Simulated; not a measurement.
MoP₂ (Cmc2_1): electronic heat capacity and spin susceptibility from the density of states

These are results of DFT PBE, scalar-relativistic, plane waves, PAW, not measurements.

Settings: cutoff 420 eV, Γ-centred mesh 12×12×8 on the computed 6-atom cell, Gaussian smearing of 0.10 eV; no spin polarisation.

Relaxed cell: Cmc2_1, a = 3.161 Å, b = 11.225 Å, c = 5.007 Å, α = 90.00°, β = 90.00°, γ = 90.00°, 6 atoms in the primitive cell. Whether it is the stable form of this composition wasn't checked.

The density of states at the Fermi level is 1.098 states/eV in the cell of 6 atoms (2 formula units; both spins, tetrahedra on a 18×18×12 mesh).

**Question.** What Sommerfeld coefficient and Pauli susceptibility does this give?

**Answer.** Per formula unit N(E_F) = 0.549 states/eV. γ = (π²/3) k_B² N(E_F) N_A = 2.357 mJ/(mol K²) per state/eV, so γ = 1.3 mJ/(mol K²), a mole of formula units. χ_P = μ_B² N(E_F) N_A = 3.23×10⁻⁵ emu/mol per state/eV gives 1.8×10⁻⁵ emu/mol. This is the bare band result: a measured γ of the same phase is as a rule larger by a factor 1 + λ from phonons and spin fluctuations, the spin part of χ is larger by the Stoner factor, and a measured χ also holds orbital and core terms. N(E_F) at one energy is sensitive to the mesh where the density of states has sharp peaks.

Cost: a run of the PBE single point behind this (6 atoms in its input) needed 2.4 min on 2 threads of Arm Neoverse V2, with a peak memory of 1.4 GiB. The command was `dft run input.yaml --threads 2 --pin off --max-ram 5120MiB --backend cpu --events-out ev --progress --plain --runs-dir out`. The host was shared, and the program was a development build.
